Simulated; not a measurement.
# SmO (Fm-3m): a run that goes wrong, beside a sound one

Two runs on SmO: the first has a flaw, the second is sound.

Program: an electronic-structure code. These are calculated values, not measurements. Logs are shortened: lines on timing, memory, paths and dates and some standing lists are left out, and cuts for length are marked.

**1. Starting point**

It takes space group Fm-3m (No. 225, cubic). Conventional cell: a = 5.032 Å, b = 5.032 Å, c = 5.032 Å, α = 90.00°, β = 90.00°, γ = 90.00°. Sm (site symmetry m-3m) has 6 O at 2.52 Å as nearest neighbours. O (site symmetry m-3m) has 6 Sm at 2.52 Å as nearest neighbours.

**2. A run with an altered input**

Input file input.yaml:

```yaml
crystal:
  lattice:
    - [0.0, 2.516, 2.516]
    - [2.516, 0.0, 2.516]
    - [2.516, 2.516, 0.0]
  atoms:
    - { symbol: Sm, position: [0.0, 0.0, 0.0] }
    - { symbol: O, position: [0.5, 0.5, 0.5] }
hamiltonian:
  xc: pbesol
  pseudopotentials: { kind: paw }
kpoints:
  mp_grid: { grid: [9, 9, 9] }
scf:
  occupations: { method: fermi_dirac, width: 0.05 }
  max_iter: 75
output:
  forces: true
  stress: true
  eigenvalues: true
magnetization:
  spin_polarized: 2.5
```

Potentials or basis: built-in PAW.

Launch:

```
$ dft run input.yaml --threads 2 --pin off --max-ram 5632MiB --backend cpu --events-out ev --progress --plain --runs-dir out
```

Standard output:

```text
Error: YAML parse error: error: line 22 column 19: invalid boolean (strict mode expects true/false)
  --> <input>:22:19
   |
20 |   eigenvalues: true
21 | magnetization:
22 |   spin_polarized: 2.5
   |                   ^ invalid boolean (strict mode expects true/false)
```

Wall time 0.02 s (2 threads of Arm Neoverse V1, shared host); peak memory 0.022 GiB.

The input was rejected before any iteration. What is wrong with the input: a value of the wrong type (magnetization.spin_polarized = 2.5).

**3. Single point, PBEsol**

Edit input.yaml of step 2 so:

```diff
@@ -15,3 +15,2 @@
   occupations: { method: fermi_dirac, width: 0.05 }
-  max_iter: 75
 output:
@@ -20,3 +19 @@
   eigenvalues: true
-magnetization:
-  spin_polarized: 2.5
```

Potentials or basis: built-in PAW.

Launch:

```
$ dft run input.yaml --threads 2 --pin off --max-ram 5632MiB --backend cpu --events-out ev --progress --plain --runs-dir out
```

Run time: 0.91 s. Hardware: 2 threads of Arm Neoverse V1, shared host; peak memory 0.3 GiB.

Results (log left out):

| Property | Result |
| --- | --- |
| Free energy | -8704.5073 eV |
| Pressure | -17.0 GPa |
| Band gap on the k mesh | none (metal or under the smearing width) |

Levels at points of the mesh, in eV from the Fermi level:
| k point | band 8 | band 9 | band 10 | band 11 | band 12 | band 13 | band 14 | band 15 |
| --- | --- | --- | --- | --- | --- | --- | --- | --- |
| (0.00, 0.00, 0.00) | -4.16 | -0.30 | 0.19 | 0.19 | 0.19 | 0.46 | 0.47 | 0.47 |

Caveat: the pressure holds a Pulay correction of +0.4 GPa for the finite cutoff; the run has no spin polarisation; without U or exact exchange the f levels are misplaced, which can close gaps and shift moments and volumes; the PAW data sets come from PBE, with cores solved anew for the run's functional, which leaves a small shift of forces and pressure. Spin polarisation is off, so any magnetic state and its effect on volume and gap are missing.
